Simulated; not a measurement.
# Fe (P-1): a series of runs

One crystal, Fe, is run at these levels: PBEsol, PBEsol+D3(BJ), PBEsol+D3(BJ)-ATM, PBEsol+D4; tasks: relaxation of cell and atoms.

All numbers are computed with an electronic-structure code; they aren't measurements. Logs are shortened: lines on timing, memory, paths and dates and some standing lists are left out, and cuts for length are marked.

## Step 1: Starting point

The typed cell holds 2 atoms: a = 2.415 Å, b = 2.647 Å, c = 4.273 Å, α = 89.96°, β = 89.90°, γ = 63.01°.

This isn't the form of Fe at room conditions, which is bcc.

## Step 2: Relaxation of cell and atoms, PBEsol, collinear spin, ferromagnetic start

input.yaml

```yaml
crystal:
  lattice:
    - [2.4153734936, 0.0, 0.0]
    - [1.2012560615, 2.3586740141, 0.0]
    - [0.0072576999, -0.0001609533, 4.2730867543]
  atoms:
    - { symbol: Fe, position: [0.13699537, 0.22948466, 0.2499991], spin: 3.0 }
    - { symbol: Fe, position: [0.86300463, 0.77051534, 0.7500009], spin: 3.0 }
hamiltonian:
  xc: pbesol
  pseudopotentials: { kind: paw }
magnetization:
  spin_polarized: true
kpoints:
  mp_grid: { grid: [12, 11, 6] }
scf:
  occupations: { method: fermi_dirac, width: 0.05 }
output:
  forces: true
  stress: true
  eigenvalues: true
relax:
  f_tol: 0.01
  max_steps: 40
  cell: { stress_tol: 0.05 }
```

Potentials or basis: built-in PAW.

On the command line:

```console
$ dft run input.yaml --threads 2 --pin off --max-ram 5632MiB --backend cpu --events-out ev --progress --plain --runs-dir out
```

The log of the run:

```text
Warning: RAYON_NUM_THREADS=2 ignored (pool sized by the plan → 2); use --threads N
Engine: dft, x86_64-unknown-linux-gnu
Pseudopotentials: kind: paw
Pseudopotential: Fe, paw, valence charge 16, recommended cutoff 420 eV (normal), Fe.paw
Functional definition: PBEsol
  exchange = pbesol_x
  correlation = pbesol_c
Crystal: 2 atoms, lattice volume = 24.344 Å³
Basis set: ecut = 420 eV, 467 PW (Γ), exchange–correlation on 36×36×60 points (8 copies of the dense FFT grid, shifted against one another)
Bands: 23, of which v1, the nominal top of the filled ones, is band 16 counted from 1 (15 counted from 0)
Symmetry: 2 space group operations
Space group: P-1 (ITA 2), of the structure as read, at distance tolerance 2.9e-5 Å
Magnetic group: BNS 2.4 (UNI 4), of the structure as read, at distance tolerance 2.9e-5 Å
k-points: 398 of 792
Non-local potential: Fe, projectors of the file, l = 0: 3, l = 1: 2, l = 2: 3, l = 3: 1
PAW form: soft (Blöchl's): semilocal exchange-correlation on the pseudo side does not see the compensation charge
PAW frozen core: Fe, regenerated for the run's functional, and the local potential with it (the file was generated under x = pbe(κ = 0.804, μ = 0.2195149727645171), c = pbe(β = 0.06672455060314922))
PAW one-centre angular grid: Fe, 590 points (default); XC on 64 Gauss nodes
Initial density: superposition of atomic densities (chi_scale 0.1, normalization cell)
Starting moments: Σ|m| = 6 μB on 2 of 2 sites
Initial wavefunctions: pseudopotential atomic-orbital guess
Functional: x = pbesol(κ = 0.804, μ = 0.12345679012345678), c = pbesol(β = 0.046)
SCF iter   1: F=—  HF=-8897.047706 eV  |F-HF|=—  |Δ(HF+E_count)|=         —  Δρ=6.42e-2 (↑5.72e-2 ↓6.42e-2)  dr2=2.14e0  dr2_m=9.04e-2  M=5.326 μB ∫|m|=5.388 μB  β_m=0.30  ethr=3.10e-3  ⟨swp⟩=4.7  Hψ=66982  notcnv=0
Mixer restart at iter 1: flushing history
preconditioner: auto → none  [metal: Δε(μ)=0.005 eV  Ē_g=8.402 eV  σ=0.050 eV  W_gap=0.02  n_scr=4 (ndim 8)  ℏωp=30.1 eV  f_vac=0.000  D(μ)=2.42/eV (n_scr^D=34)  sad-step TF]
SCF iter   2: F=—  HF=-8896.395732 eV  |F-HF|=—  |Δ(HF+E_count)|=   6.52e-1  Δρ=3.37e-2 (↑1.31e-2 ↓3.37e-2)  dr2=2.69e-1  dr2_m=6.13e-2  M=5.379 μB ∫|m|=5.463 μB  β_m=0.38  ethr=3.10e-3  ⟨swp⟩=2.4  Hψ=32039  notcnv=0  defer=1123
SCF iter   3: F=—  HF=-8896.770875 eV  |F-HF|=—  |Δ(HF+E_count)|=         —  Δρ=1.31e-2 (↑9.32e-3 ↓1.31e-2)  dr2=6.30e-3  dr2_m=2.38e-2  M=5.181 μB ∫|m|=5.297 μB  β_m=0.38  ethr=8.40e-4  ⟨swp⟩=2.3  Hψ=26046  notcnv=0  defer=1124
Mixer restart at iter 3: flushing history
SCF iter   4: F=—  HF=-8896.990637 eV  |F-HF|=—  |Δ(HF+E_count)|=   2.20e-1  Δρ=9.75e-3 (↑6.33e-3 ↓9.75e-3)  dr2=4.95e-3  dr2_m=1.22e-2  M=5.140 μB ∫|m|=5.271 μB  β_m=0.68  ethr=1.97e-5  ⟨swp⟩=2.3  Hψ=36113  notcnv=0  defer=1124
SCF iter   5: F=—  HF=-8897.222243 eV  |F-HF|=—  |Δ(HF+E_count)|=   2.32e-1  Δρ=4.99e-3 (↑4.99e-3 ↓3.95e-3)  dr2=5.48e-4  dr2_m=4.06e-3  M=5.030 μB ∫|m|=5.196 μB  β_m=0.84  ethr=1.55e-5  ⟨swp⟩=2.7  Hψ=38776  notcnv=0  defer=1124
SCF iter   6: F=—  HF=-8897.234843 eV  |F-HF|=—  |Δ(HF+E_count)|=   1.26e-2  Δρ=6.51e-3 (↑6.51e-3 ↓3.56e-3)  dr2=1.63e-2  dr2_m=5.09e-4  M=5.041 μB ∫|m|=5.216 μB  β_m=0.67  ethr=1.71e-6  ⟨swp⟩=2.0  Hψ=39525  notcnv=0  defer=1081  recentre
SCF iter   7: F=—  HF=-8897.233392 eV  |F-HF|=—  |Δ(HF+E_count)|=   1.45e-3  Δρ=2.42e-3 (↑2.42e-3 ↓8.17e-4)  dr2=1.66e-3  dr2_m=1.53e-4  M=4.992 μB ∫|m|=5.171 μB  β_m=0.65  ethr=1.71e-6  ⟨swp⟩=3.0  Hψ=39438  notcnv=0  defer=1091
SCF iter   8: F=—  HF=-8897.233503 eV  |F-HF|=—  |Δ(HF+E_count)|=   1.11e-4  Δρ=2.11e-4 (↑2.11e-4 ↓1.78e-4)  dr2=4.50e-7  dr2_m=8.09e-6  M=5.003 μB ∫|m|=5.181 μB  β_m=0.81  ethr=1.71e-6  ⟨swp⟩=2.1  Hψ=32040  notcnv=0  defer=1065
SCF iter   9: F=—  HF=-8897.233505 eV  |F-HF|=—  |Δ(HF+E_count)|=   1.77e-6  Δρ=3.45e-5 (↑3.45e-5 ↓2.33e-5)  dr2=6.19e-7  dr2_m=2.02e-8  M=5.002 μB ∫|m|=5.180 μB  β_m=0.82  ethr=1.41e-9  ⟨swp⟩=2.0  Hψ=31030  notcnv=0  defer=1066
SCF iter  10: F=—  HF=-8897.233505 eV  |F-HF|=—  |Δ(HF+E_count)|=   1.53e-7  Δρ=8.94e-6 (↑8.94e-6 ↓4.73e-6)  dr2=7.01e-8  dr2_m=3.29e-9  M=5.002 μB ∫|m|=5.180 μB  β_m=0.67  ethr=1.41e-9  ⟨swp⟩=2.0  Hψ=24300  notcnv=0  defer=1066
SCF iter  11: F=-8897.233505 eV  HF=-8897.233505 eV  |F-HF|=1.73e-9  |Δ(HF+E_count)|=   7.62e-9  Δρ=2.50e-6 (↑2.50e-6 ↓1.84e-6)  dr2=2.86e-9  dr2_m=5.67e-10  M=5.002 μB ∫|m|=5.180 μB  ethr=2.19e-10  ⟨swp⟩=4.8  Hψ=68189  notcnv=0
SCF 1 converged in 11 iterations: F = -8897.233505 eV  dr2 = 2.86e-9
relax step   1: F+E_penalty+E_count = -8897.23350470 eV  Δ(F+E_penalty+E_count) = +0.000e0 eV  max|allowed force component| = 7.212e-2 eV/Å  Δτ_max = 0.0000 Å  P = -11.870 GPa  Ω = 24.344 Å³  (11 SCF iters, dr2 threshold 1.00e-7 eV, accepted)
Crystal: 2 atoms, lattice volume = 23.168 Å³
Basis set: ecut = 420 eV, 447 PW (Γ), exchange–correlation on 36×36×60 points (8 copies of the dense FFT grid, shifted against one another)
Initial density: handed on by an earlier stage of this run
Starting moments: Σ|m| = 6 μB on 2 of 2 sites; this step starts from the density that it was given
Initial wavefunctions: those handed on with the density
iter 1 solved again at ethr=1.72e-4 eV; its pass at ethr=3.10e-3 eV (dr2=5.50e-2 eV) is discarded
SCF iter   1: F=—  HF=-8897.318072 eV  |F-HF|=—  |Δ(HF+E_count)|=         —  Δρ=2.66e-2 (↑2.66e-2 ↓9.69e-3)  dr2=5.56e-2  dr2_m=6.57e-2  M=4.750 μB ∫|m|=4.899 μB  β_m=0.30  ethr=1.72e-4  ⟨swp⟩=1.0  Hψ=93464  notcnv=0
preconditioner: auto → none  [metal: Δε(μ)=0.003 eV  Ē_g=8.731 eV  σ=0.050 eV  W_gap=0.02  n_scr=4 (ndim 8)  ℏωp=30.9 eV  f_vac=0.000  D(μ)=2.15/eV (n_scr^D=26)]
[... 129 lines left out ...]
SCF iter   4: F=—  HF=-8897.700985 eV  |F-HF|=—  |Δ(HF+E_count)|=   2.39e-6  Δρ=3.97e-5 (↑2.08e-5 ↓3.97e-5)  dr2=8.53e-8  dr2_m=1.73e-7  M=4.208 μB ∫|m|=4.381 μB  β_m=0.75  ethr=1.56e-9  ⟨swp⟩=2.7  Hψ=30670  notcnv=0
SCF iter   5: F=-8897.700986 eV  HF=-8897.700986 eV  |F-HF|=1.77e-8  |Δ(HF+E_count)|=   1.02e-6  Δρ=6.64e-6 (↑6.64e-6 ↓5.57e-6)  dr2=2.16e-8  dr2_m=5.47e-10  M=4.209 μB ∫|m|=4.381 μB  ethr=2.67e-10  ⟨swp⟩=2.3  Hψ=64179  notcnv=0
SCF 11 converged in 5 iterations: F = -8897.700986 eV  dr2 = 2.16e-8
relax step  11: F+E_penalty+E_count = -8897.70098577 eV  Δ(F+E_penalty+E_count) = -6.989e-5 eV  max|allowed force component| = 2.411e-4 eV/Å  Δτ_max = 0.0000 Å  P = -0.003 GPa  Ω = 21.671 Å³  energy of the carried Pulay correction = -1.242e-5 eV  (5 SCF iters, dr2 threshold 2.00e-7 eV, accepted)
iter 1 solved again at ethr=4.02e-10 eV; its pass at ethr=3.10e-3 eV (dr2=1.29e-7 eV) is discarded
SCF iter   1: F=—  HF=-8897.700995 eV  |F-HF|=—  |Δ(HF+E_count)|=         —  Δρ=3.59e-6 (↑3.59e-6 ↓3.05e-6)  dr2=1.74e-9  dr2_m=5.47e-10  M=4.209 μB ∫|m|=4.381 μB  β_m=0.65  ethr=4.02e-10  ⟨swp⟩=4.3  Hψ=140117  notcnv=0
preconditioner: auto → none  [metal: Δε(μ)=0.002 eV  Ē_g=9.203 eV  σ=0.050 eV  W_gap=0.01  n_scr=2 (ndim 8)  ℏωp=31.9 eV  f_vac=0.000  D(μ)=1.94/eV (n_scr^D=22)]
SCF iter   2: F=—  HF=-8897.700995 eV  |F-HF|=—  |Δ(HF+E_count)|=   1.22e-8  Δρ=3.92e-6 (↑3.92e-6 ↓2.32e-6)  dr2=5.01e-9  dr2_m=2.82e-10  M=4.209 μB ∫|m|=4.381 μB  β_m=0.30  ethr=5.43e-12  ⟨swp⟩=2.4  Hψ=30846  notcnv=0
SCF iter   3: F=—  HF=-8897.700995 eV  |F-HF|=—  |Δ(HF+E_count)|=  1.13e-10  Δρ=1.67e-6 (↑1.48e-6 ↓1.67e-6)  dr2=6.43e-10  dr2_m=9.60e-11  M=4.209 μB ∫|m|=4.381 μB  β_m=0.59  ethr=5.43e-12  ⟨swp⟩=2.5  Hψ=28253  notcnv=0
SCF iter   4: F=—  HF=-8897.700995 eV  |F-HF|=—  |Δ(HF+E_count)|=   1.11e-8  Δρ=6.77e-7 (↑5.68e-7 ↓6.77e-7)  dr2=2.58e-10  dr2_m=5.92e-12  M=4.209 μB ∫|m|=4.381 μB  β_m=0.78  ethr=2.01e-12  ⟨swp⟩=2.0  Hψ=30833  notcnv=0
SCF iter   5: F=—  HF=-8897.700995 eV  |F-HF|=—  |Δ(HF+E_count)|=   1.67e-9  Δρ=2.97e-7 (↑2.97e-7 ↓2.84e-7)  dr2=1.36e-10  dr2_m=4.66e-12  M=4.209 μB ∫|m|=4.381 μB  β_m=0.66  ethr=1.00e-12  ⟨swp⟩=2.1  Hψ=29028  notcnv=0
SCF iter   6: F=—  HF=-8897.700995 eV  |F-HF|=—  |Δ(HF+E_count)|=  5.82e-11  Δρ=7.55e-8 (↑3.48e-8 ↓7.55e-8)  dr2=1.45e-12  dr2_m=1.94e-13  M=4.209 μB ∫|m|=4.381 μB  β_m=0.77  ethr=1.00e-12  ⟨swp⟩=2.1  Hψ=22087  notcnv=0
SCF iter   7: F=-8897.700995 eV  HF=-8897.700995 eV  |F-HF|=3.64e-12  |Δ(HF+E_count)|=  3.64e-12  Δρ=6.76e-8 (↑6.76e-8 ↓3.05e-8)  dr2=1.22e-12  dr2_m=1.02e-13  M=4.209 μB ∫|m|=4.381 μB  ethr=1.00e-12  ⟨swp⟩=3.8  Hψ=69503  notcnv=0
SCF 12 converged in 7 iterations: F = -8897.700995 eV  dr2 = 1.22e-12
relax step  12: F+E_penalty+E_count = -8897.70099532 eV  Δ(F+E_penalty+E_count) = -9.554e-6 eV  max|allowed force component| = 2.007e-4 eV/Å  Δτ_max = 0.0000 Å  P = -0.001 GPa  Ω = 21.671 Å³  stress off target by 2.14e-2 GPa  SCF on the basis re-selected at this cell (its energy is not comparable with the rows above)  (7 SCF iters)
basis re-selected at this cell: Δ(F+E_penalty+E_count) = -9.554e-6 eV, ΔP = +0.002 GPa vs the last step (what re-selecting the basis moved, of the pressure what is left beyond the Pulay correction that the steps carried, after the strain that the cell walked since its last selection, with what the two solves' SCF thresholds leave and, on support functions, any second-order correction that the steps lacked; it is no measure of the basis error at this ecutwfc). This SCF's stress stands 2.14e-2 GPa from its target on what of the cell is left free (relax.cell.stress_tol is 5.00e-2 GPa) and its largest allowed force component is 2.01e-4 eV/Å (relax.f_tol is 1.00e-2 eV/Å): within both
SCF converged after 7 iterations
Magnetization: 4.2086 μB (18.1043 up, 13.8957 down)
Absolute magnetization: 4.3815 μB (∫|ρ↑−ρ↓|, with the PAW one-centre terms)
Spin contamination: 0.0573 ħ² per cell (⟨S²⟩ above its minimum at these occupations)
Per-site moments (μB) at R_I (Å): [(2.131780572515397, 0.9950873517491649), (2.1317805725153955, 0.9950873517491649)]
Free energy (F): -8897.700995 eV
Harris-Foulkes:  -8897.700995 eV  (|F-HF|=3.64e-12)
Internal energy: -8897.684978 eV  (E = F + TS)
E sigma→0 (E₀):  -8897.692987 eV
Entropy (-TS):   -0.016017 eV (-8.009 meV/atom)
Fermi energy:    19.514962 eV
--- Per-component energies (eV) ---
  E_band       = -393.505169
  E_kinetic    = 704.318366
  E_local      = -4010.311502  (includes V_loc(G=0)·N_el)
  E_nonlocal   = 438.012627
  E_hartree    = 1686.232361
  E_xc         = -235.439423
  E_vxc        = -304.465154  (∫ρ·V_xc dr)
  E_paw        = -2669.041904  (= ΣΔE_a)
  E_vpaw       = -593.525720  (= ΣTr[D̂ρ^β])
  E_aug_tail   = 0.001582  (compensation charges beyond the density's cutoff)
  E_ewald      = -4811.815488
  E_core_change = 0.358403  (= ΣΔE_core)
  E_smearing   = -0.016017  (= −TS)
  E_closure    = 0.000000  (closes the sum)
  Σ components = -8897.700995   (vs F -8897.700995, Δ=0.00e0)
--- Forces (eV/Å), atoms counted from 1 ---
  atom   1  Fe    -0.00003613    -0.00000625    -0.00020066
  atom   2  Fe     0.00003613     0.00000625     0.00020066
  max |Σ_I F_I| component: 0.00e0 eV/Å
--- Stress (GPa, compression-positive) ---
       -0.000504      -0.012409      -0.000334
       -0.012409       0.014384      -0.000372
       -0.000334      -0.000372      -0.017101
  P = ⅓ Tr σ = -0.0011 GPa (-0.011 kbar)
--- Band table (eV; the first three rows and the last of 796) ---
  k-point 0 ↑: bands = ["-68.3459", "-68.2460", "-34.7201", "-34.3908", "-34.2319", "-34.2246", "-34.2242", "-34.2160", "10.5913", "14.2292", "15.8827", "17.0642", "17.0845", "17.0885", "18.4424", "18.4573", "18.5199", "18.6636", "19.8743", "20.0328", "27.2627", "37.7437", "40.0792"]
  k-point 1 ↑: bands = ["-68.3392", "-68.2527", "-34.6877", "-34.3797", "-34.2586", "-34.2393", "-34.2241", "-34.2199", "10.8915", "14.2169", "15.9574", "16.9976", "17.0791", "17.2322", "18.3727", "18.3953", "18.4497", "18.6407", "18.9781", "19.7922", "28.7571", "38.1028", "40.6084"]
  k-point 2 ↑: bands = ["-68.3210", "-68.2710", "-34.5987", "-34.3510", "-34.3495", "-34.2673", "-34.2239", "-34.2226", "11.7438", "13.9305", "16.1655", "16.7653", "17.0033", "17.3945", "17.7086", "18.2440", "18.4237", "18.4748", "18.5844", "19.1746", "31.9534", "39.1335", "39.5002"]
  k-point 397 ↓: bands = ["-65.7330", "-65.6668", "-32.2747", "-32.1484", "-32.1306", "-32.1131", "-31.9494", "-31.7941", "15.7138", "16.1916", "16.2097", "17.7080", "19.1055", "20.7222", "21.2113", "21.5637", "21.8047", "21.9132", "22.6596", "28.7123", "28.8941", "30.0557", "30.3049"]
--- Relaxed structure (10 steps of the walk, 10 accepted, 2 SCFs on fresh bases) ---
  F+E_penalty+E_count = -8897.70099532 eV   max|allowed force component| = 2.007e-4 eV/Å   (the final SCF, on the basis selected at the relaxed cell)
  cell:  # Å, volume = 21.6709 Å³
    - [2.4050355966801624, -0.2057259895219972, -0.0021265218023514853]
    - [0.995217944344494, 2.2052414047513955, -0.0007464694572846531]
    - [0.003478272309576152, -0.00021197170490447174, 3.934127000750008]
  atoms:
    - { symbol: Fe, position: [0.2500015854487205, 0.25000074896738445, 0.2500021201193759] }
    - { symbol: Fe, position: [0.7499984145512799, 0.7499992510326154, 0.7499978798806238] }
```

Run time: 7 min. Hardware: 2 threads of Intel Xeon at 2.50GHz (Skylake/Cascade Lake), shared host; peak memory 0.65 GiB.

What came out:

```
Free energy                            : -8897.7010 eV
Relaxed volume                         : 10.84 Å³/atom
Relaxed cell                           : a = 2.414 Å, b = 2.419 Å, c = 3.934 Å, α = 90.00°, β = 90.00°, γ = 70.60°
Space group after relaxing (to 0.05 Å) : Im-3m (No. 229)
Energy gained by relaxing              : 233.7 meV/atom
Ionic steps                            : 12
Pressure after relaxing                : 0.0 GPa
Band gap on the k mesh                 : none (metal or under the smearing width)
Net moment                             : 4.21 μB per cell
Absolute moment                        : 4.38 μB per cell
Site moments                           : Fe +2.13 μB
```

Step by step:
| step | energy change (eV) | largest force (eV/Å) | volume (Å³) |
| --- | --- | --- | --- |
| 1 | 0.0000 | 0.0775 | 24.34 |
| 2 | -0.0660 | 0.0666 | 23.17 |
| 3 | -0.0868 | 0.2207 | 22.27 |
| 4 | -0.2103 | 0.6381 | 21.19 |
| 5 | -0.3609 | 0.5225 | 20.91 |
| 6 | -0.4627 | 0.1211 | 21.73 |
| 7 | -0.4667 | 0.0046 | 21.69 |
| 8 | -0.4673 | 0.0010 | 21.66 |
| 9 | -0.4673 | 0.0002 | 21.65 |
| 10 | -0.4674 | 0.0001 | 21.65 |
| 11 | -0.4675 | 0.0002 | 21.67 |
| 12 | -0.4675 | 0.0002 | 21.67 |

Final structure:
```xyz
2
Lattice="2.4050 -0.2057 -0.0021 0.9952 2.2052 -0.0007 0.0035 -0.0002 3.9341" Properties=species:S:1:pos:R:3 pbc="T T T"
Fe    0.8509    0.4998    0.9828
Fe    2.5528    1.4995    2.9484
```

Caveat: the plane-wave basis is chosen anew once the cell has moved, so the energies of steps on either side of that aren't comparable; the PAW data sets come from PBE, with cores solved anew for the run's functional, which leaves a small shift of forces and pressure.

## Step 3: Relaxation of cell and atoms, PBEsol+D3(BJ), collinear spin, ferromagnetic start

input.yaml, as its differences from that of step 2:

```diff
@@ -11,2 +11,3 @@
   pseudopotentials: { kind: paw }
+  dispersion: d3bj
 magnetization:
```

Potentials or basis: built-in PAW.

On the command line:

```console
$ dft run input.yaml --threads 2 --pin off --max-ram 5632MiB --backend cpu --events-out ev --progress --plain --runs-dir out
```

Run time: 6.1 min. Hardware: 2 threads of Intel Xeon at 2.50GHz (Skylake/Cascade Lake), shared host; peak memory 0.65 GiB.

The run converged. Its results:

```
Free energy                            : -8898.4056 eV
Relaxed volume                         : 10.58 Å³/atom
Relaxed cell                           : a = 2.396 Å, b = 2.399 Å, c = 3.904 Å, α = 90.00°, β = 90.00°, γ = 70.60°
Space group after relaxing (to 0.05 Å) : Im-3m (No. 229)
Energy gained by relaxing              : 276.3 meV/atom
Ionic steps                            : 11
Pressure after relaxing                : 0.0 GPa
Band gap on the k mesh                 : none (metal or under the smearing width)
Net moment                             : 4.12 μB per cell
Absolute moment                        : 4.28 μB per cell
Site moments                           : Fe +2.08 μB
```

Step by step:
| step | energy change (eV) | largest force (eV/Å) | volume (Å³) |
| --- | --- | --- | --- |
| 1 | 0.0000 | 0.0771 | 24.34 |
| 2 | -0.1185 | 0.0716 | 22.78 |
| 3 | -0.1536 | 0.2415 | 21.55 |
| 4 | -0.2970 | 0.6601 | 20.46 |
| 5 | -0.4548 | 0.5498 | 20.75 |
| 6 | -0.5510 | 0.0730 | 21.18 |
| 7 | -0.5533 | 0.0038 | 21.15 |
| 8 | -0.5533 | 0.0003 | 21.15 |
| 9 | -0.5526 | 0.0003 | 21.15 |
| 10 | -0.5527 | 0.0000 | 21.16 |
| 11 | -0.5527 | 0.0000 | 21.16 |

Final structure:
```cif
data_structure
_symmetry_space_group_name_H-M 'P 1'
_symmetry_Int_Tables_number 1
_cell_length_a 2.3955
_cell_length_b 2.3987
_cell_length_c 3.9043
_cell_angle_alpha 90.000
_cell_angle_beta 90.000
_cell_angle_gamma 70.605
_cell_volume 21.16
loop_
_atom_site_label
_atom_site_type_symbol
_atom_site_fract_x
_atom_site_fract_y
_atom_site_fract_z
_atom_site_occupancy
Fe1 Fe 0.25000 0.25000 0.25000 1
Fe2 Fe 0.75000 0.75000 0.75000 1
```

Levels at points of the mesh, in eV from the Fermi level:
Spin up:
```
             k point  band 16  band 17  band 18  band 19  band 20  band 21
  (0.00, 0.00, 0.00)    -1.06    -0.99    -0.84     0.34     0.57     7.97
 (0.00, 0.00, -0.50)    -1.26    -1.11    -1.11    -0.99    -0.99    16.44
 (-0.50, 0.00, 0.00)    -1.14    -0.64    -0.64     2.55     2.55    11.55
(-0.50, 0.00, -0.50)    -0.85     0.31     0.31     0.57     0.57     7.93
```
Spin down:
| k point | band 12 | band 13 | band 14 | band 15 | band 16 | band 17 |
| --- | --- | --- | --- | --- | --- | --- |
| (0.00, 0.00, 0.00) | -0.73 | -0.70 | -0.67 | 0.57 | 1.37 | 1.48 |
| (0.00, 0.00, -0.50) | -1.44 | -1.03 | -1.03 | 0.78 | 0.78 | 1.13 |
| (-0.50, 0.00, 0.00) | -2.11 | -1.58 | -1.58 | 1.16 | 1.16 | 1.80 |
| (-0.50, 0.00, -0.50) | -2.11 | 0.54 | 0.54 | 1.35 | 1.35 | 1.78 |

Caveat: the plane-wave basis is chosen anew once the cell has moved, so the energies of steps on either side of that aren't comparable; pairwise dispersion overbinds metals, which lowers pressure and volume; the PAW data sets come from PBE, with cores solved anew for the run's functional, which leaves a small shift of forces and pressure.

[end of part 1 of 2]
